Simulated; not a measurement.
# TiNi: equation of state with LDA

Crystal: TiNi.

```
Ni Ti
1.0
     3.82195    0.00000    0.00000
     0.00000    3.82195    0.00000
     0.00000    0.00000    3.63625
Ni Ti
2 2
Direct
  0.00000 0.00000 0.00000
  0.50000 0.50000 0.00000
  0.50000 0.00000 0.51920
  0.00000 0.50000 0.48080
```

The cell comes from a database or a generator and needn't be the stable form of this composition.

```json
{
  "Program": "unnamed code",
  "Task": "equation of state",
  "Functional": "LDA",
  "Potentials or basis": "built-in PAW",
  "Cutoff": "420 eV",
  "Density cutoff": "1680 eV",
  "k mesh": "7 × 7 × 7",
  "Occupations": "fermi-dirac, width 0.05 eV",
  "Spin": "collinear spin, ferromagnetic start",
  "Starting moments": "[1.0, 1.0, 1.0, 1.0] μB"
}
```

* Equilibrium volume: 12.43 Å³/atom (rough: see the caveat)
* Bulk modulus at fixed shape and positions: 188 GPa (rough)

Energy against volume, from the lowest point:
| volume (Å³/atom) | energy (meV/atom) |
| --- | --- |
| 12.482 | 0.00 |
| 12.748 | 4.50 |
| 13.013 | 14.83 |
| 13.279 | 30.37 |
| 13.545 | 50.56 |
| 13.810 | 74.91 |
| 14.076 | 102.98 |

All runs of the series together: 77 s on 2 threads of Intel(R) Xeon(R) Platinum 8259CL CPU @ 2.50GHz (Skylake/Cascade Lake) (shared host).

Caveat: the minimum lies near or beyond the end of the volumes run; the cell was scaled at fixed shape and fractional positions, which overstates the stiffness of a crystal with free parameters, most of all of layers and chains.
